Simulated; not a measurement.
A 14-atom cell of YO₃H₃ (P6_3/m) from a materials database at its r2SCAN geometry, run at 2 levels of theory. Spin-unpolarised throughout; all numbers are computed.

The r2SCAN input:
```yaml
crystal:
  lattice:
    - [6.2798855345, 0.0, 0.0]
    - [-3.1399427673, 5.4385404058, 0.0]
    - [0.0, 0.0, 3.5312833676]
  atoms:
    - { symbol: "Y", position: [0.3333333333, 0.6666666667, 0.25] }
    - { symbol: "Y", position: [0.6666666667, 0.3333333333, 0.75] }
    - { symbol: H, position: [0.8614038353, 0.1381384879, 0.25] }
    - { symbol: H, position: [0.7232653474, 0.8614038353, 0.75] }
    - { symbol: H, position: [0.2767346526, 0.1385961647, 0.25] }
    - { symbol: H, position: [0.1385961647, 0.8618615121, 0.75] }
    - { symbol: H, position: [0.1381384879, 0.2767346526, 0.75] }
    - { symbol: H, position: [0.8618615121, 0.7232653474, 0.25] }
    - { symbol: O, position: [0.6039922261, 0.688660009, 0.75] }
    - { symbol: O, position: [0.688660009, 0.0846677829, 0.25] }
    - { symbol: O, position: [0.3960077739, 0.311339991, 0.25] }
    - { symbol: O, position: [0.311339991, 0.9153322171, 0.75] }
    - { symbol: O, position: [0.0846677829, 0.3960077739, 0.75] }
    - { symbol: O, position: [0.9153322171, 0.6039922261, 0.25] }
kpoints:
  mp_grid: { grid: [6, 6, 8] }
  band_path:
    path:
      - [0.0, 0.0, 0.0]
      - [0.5, 0.0, 0.0]
      - [0.3333333333, 0.3333333333, 0.0]
      - [0.0, 0.0, 0.5]
      - [0.5, 0.0, 0.5]
      - [0.3333333333, 0.3333333333, 0.5]
    npoints: 1
hamiltonian:
  xc: r2scan
scf:
  occupations: { method: fixed }
  n_extra_bands: 7
output:
  forces: true
  stress: true
  eigenvalues: true
```

Main results, then, where recorded, the levels near the gap in eV from the Fermi energy (columns number the bands from 0), one row a point of the path (Γ, M, K, A, L, H):
```
Crystal: 14 atoms, lattice volume = 120.605 Å³
Symmetry: 12 space group operations
Space group: P63/m (ITA 176)
```
```
Basis set: ecut = 500 eV, 3061 PW (Γ)
k-points: 40 of 288
SCF converged after 6 iterations
Free energy (F): -11240.527949 eV
Fermi energy:    5.587475 eV
--- Forces (eV/Å), atoms counted from 1 ---
  atom   1  Y       0.00000      0.00000      0.00000
  atom   2  Y       0.00000      0.00000      0.00000
  atom   3  H       0.00281      0.00092      0.00000
  atom   4  H       0.00061      0.00289      0.00000
  atom   5  H     -0.00061    -0.00289      0.00000
  atom   6  H     -0.00281    -0.00092      0.00000
  atom   7  H       0.00220    -0.00197      0.00000
  atom   8  H     -0.00220      0.00197      0.00000
  atom   9  O     -0.00079    -0.00328      0.00000
  atom  10  O     -0.00323    -0.00095      0.00000
  atom  11  O       0.00079      0.00328      0.00000
  atom  12  O       0.00323      0.00095      0.00000
  atom  13  O     -0.00244      0.00232      0.00000
  atom  14  O       0.00244    -0.00232      0.00000
--- Stress (GPa, compression-positive) ---
        0.013788       0.000001       0.000000
       -0.000001       0.013788       0.000000
        0.000000       0.000000       0.022961
  P = ⅓ Tr σ = 0.0168 GPa (0.168 kbar)
```
```tsv
band_29	band_30	band_31	band_32	band_33	band_34
-0.763	-0.763	0.000	4.415	6.161	6.795
-0.748	-0.695	-0.474	5.246	6.740	6.952
-0.732	-0.628	-0.628	5.308	6.923	6.923
-0.966	-0.966	-0.966	6.747	6.747	7.730
-1.170	-0.695	-0.695	6.704	6.704	8.144
-1.149	-0.722	-0.722	6.742	6.742	8.326
```

r2SCAN gives a direct gap of 4.41 eV at Γ.

PBE0. Against the first input these blocks differ (the band path and keys that only write files left aside):
```yaml
kpoints:
  mp_grid: { grid: [6, 6, 4] }
hamiltonian:
  xc: pbe0
```

```
Basis set: ecut = 420 eV, 2363 PW (Γ)
k-points: 24 of 144
Exchange kernel: α = 0.2500, full range, Wigner–Seitz truncation, v(0) = 21274.4690 eV·Å³, q-mesh 6×6×4
hybrid outer 1: dexx = +4.078e-2 eV, tail = 6.70e-5 eV
hybrid outer 2: dexx = +3.002e-6 eV, tail = 2.65e-8 eV, Δε = 1.63e-3 eV, ΔF = 1.49e-3 eV/Å
hybrid SCF converged: 2 outer / 11 inner (+2 warm-up)
Free energy (F): -11214.168969 eV
Fermi energy:    4.374015 eV
--- Forces (eV/Å), atoms counted from 1 ---
  atom   1  Y       0.00000      0.00000      0.00000
  atom   2  Y       0.00000      0.00000      0.00000
  atom   3  H     -0.18501    -0.04402      0.00000
  atom   4  H     -0.05438    -0.18223      0.00000
  atom   5  H       0.05438      0.18223      0.00000
  atom   6  H       0.18501      0.04402      0.00000
  atom   7  H     -0.13062      0.13821      0.00000
  atom   8  H       0.13062    -0.13821      0.00000
  atom   9  O     -0.00585      0.15303      0.00000
  atom  10  O       0.12960      0.08158      0.00000
  atom  11  O       0.00585    -0.15303      0.00000
  atom  12  O     -0.12960    -0.08158      0.00000
  atom  13  O       0.13545    -0.07145      0.00000
  atom  14  O     -0.13545      0.07145      0.00000
--- Stress (GPa, compression-positive) ---
       -0.599580      -0.000001       0.000000
        0.000001      -0.599580       0.000000
        0.000000       0.000000      -0.239502
  P = ⅓ Tr σ = -0.4796 GPa (-4.796 kbar)
```
```tsv
band_29	band_30	band_31	band_32	band_33	band_34
-0.793	-0.793	0.000	6.304	8.091	8.776
-0.776	-0.734	-0.507	7.195	8.694	8.933
-0.757	-0.668	-0.668	7.262	8.897	8.897
-1.005	-1.005	-1.005	8.728	8.728	9.751
-1.233	-0.727	-0.727	8.670	8.670	10.218
-1.220	-0.753	-0.753	8.712	8.712	10.420
```

PBE0 gives a direct gap of 6.30 eV at Γ. The mean pressure at these positions is -0.5 GPa, compression counted positive. (The program warns that its thresholds are loose for a hybrid's stress.)

The hybrids run on coarser meshes, which limits their stresses and small splittings of levels.

Totals of different functionals can't be compared.

The meshes of the hybrids are coarse, so their gaps aren't converged to the digits shown.

Wall time of the runs with 14 atoms in the input: r2SCAN single point, 22 s; PBE band structure, 30 s; r2SCAN relaxation, 44 s; PBE relaxation, 46 s; PBE0 single point, 1.8 min. They ran on one NVIDIA H100 GPU, with 2 threads of AMD EPYC 7R13 (Zen 3). Each time covers all that its run computed. The hosts were shared, so the times are rough. The program was a development build.
